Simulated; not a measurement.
# Li7NbO6 — electric field gradients

The cell is a computed structure from the Materials Project (it need not be an observed phase), atoms as given.

Space group R3:H (No. 146); a = 5.6103, c = 14.7742 Å, γ = 120.00°.

| site | Wyckoff | site symmetry | x | y | z |
| --- | --- | --- | --- | --- | --- |
| Li1 | 9b | 1 | 0.6762 | 0.7220 | 0.4476 |
| Li2 | 9b | 1 | 0.9372 | 0.6206 | 0.5521 |
| Li4 | 3a | 3. | 0.0000 | 0.0000 | 0.6546 |
| Nb | 3a | 3. | 0.0000 | 0.0000 | 0.0002 |
| O9 | 9b | 1 | 0.6460 | 0.7005 | 0.5848 |
| O10 | 9b | 1 | 0.9615 | 0.6189 | 0.4142 |

One atom of each set is listed; the run and its k-mesh use a cell of 14 atoms with edges of 5.89, 5.89, 5.89 Å.

Level of theory: DFT, PBE, plane waves and PAW (field gradients read without the response of the frozen cores, which leaves them typically 4 to 6 % off), scalar-relativistic, 420 eV cutoff, Γ-centred 4×4×4 k-points, Fermi–Dirac smearing 0.02 eV.

V_zz is the principal component of the electric field gradient with the largest magnitude, η = (V_xx − V_yy)/V_zz and C_Q = eQV_zz/h.

⁷Li: I = 3/2, Q = -40.10 mb; ⁹³Nb: I = 9/2, Q = -320.0 mb; ¹⁷O: I = 5/2, Q = -25.58 mb. Quadrupole moments are those of Pyykkö's year-2017 table.

(1) Give the quadrupolar parameters of the distinct sites.

Answers

(1) 

```json
{"site": "Li1", "atoms": "3", "first shell": "4 O at 1.90–2.03 Å; also 1 O at 2.95 Å", "V_xx, V_yy, V_zz (10²¹ V/m²)": "0.012, 0.14, -0.15", "η": "0.84", "C_Q (MHz)": "0.147"}
{"site": "Li2", "atoms": "3", "first shell": "4 O at 1.96–2.04 Å; also 1 O at 2.94 Å", "V_xx, V_yy, V_zz (10²¹ V/m²)": "0.080, 0.10, -0.18", "η": "0.12", "C_Q (MHz)": "0.176"}
{"site": "Li4", "atoms": "1", "first shell": "6 O at 2.12–2.40 Å; also 6 Li at 2.49–2.58 Å", "V_xx, V_yy, V_zz (10²¹ V/m²)": "-0.048, -0.048, 0.096", "η": "0.00", "C_Q (MHz)": "-0.093"}
{"site": "Nb", "atoms": "1", "first shell": "6 O at 2.02–2.06 Å", "V_xx, V_yy, V_zz (10²¹ V/m²)": "0.99, 0.99, -1.97", "η": "0.00", "C_Q (MHz)": "15.3"}
{"site": "O9", "atoms": "3", "first shell": "5 Li at 1.96–2.12 Å, 1 Nb at 2.06 Å", "V_xx, V_yy, V_zz (10²¹ V/m²)": "0.31, 1.11, -1.42", "η": "0.56", "C_Q (MHz)": "0.877"}
{"site": "O10", "atoms": "3", "first shell": "5 Li at 1.90–2.40 Å, 1 Nb at 2.02 Å", "V_xx, V_yy, V_zz (10²¹ V/m²)": "-0.053, -0.83, 0.88", "η": "0.88", "C_Q (MHz)": "-0.546"}
```

An axis of threefold or higher order runs through Li4 and Nb, so V_zz lies along it and η is zero.

The largest force is 0.3 eV/Å, so the atoms aren't at the calculated equilibrium and relaxing them would move these values. Without spin–orbit coupling (the program notes it for Nb) the gradients can shift by some per cent, and by up to a factor of two, as the program warns.

The run took 6.1 s of wall time (6.1 s of CPU time) and 0.46 GiB at its peak, on 1 thread of Intel Xeon 6975P-C (Granite Rapids) (x86_64; 16 cores open to the job, memory cap 3.0 GiB, no GPU), a shared host with a load of 0.1 a core.
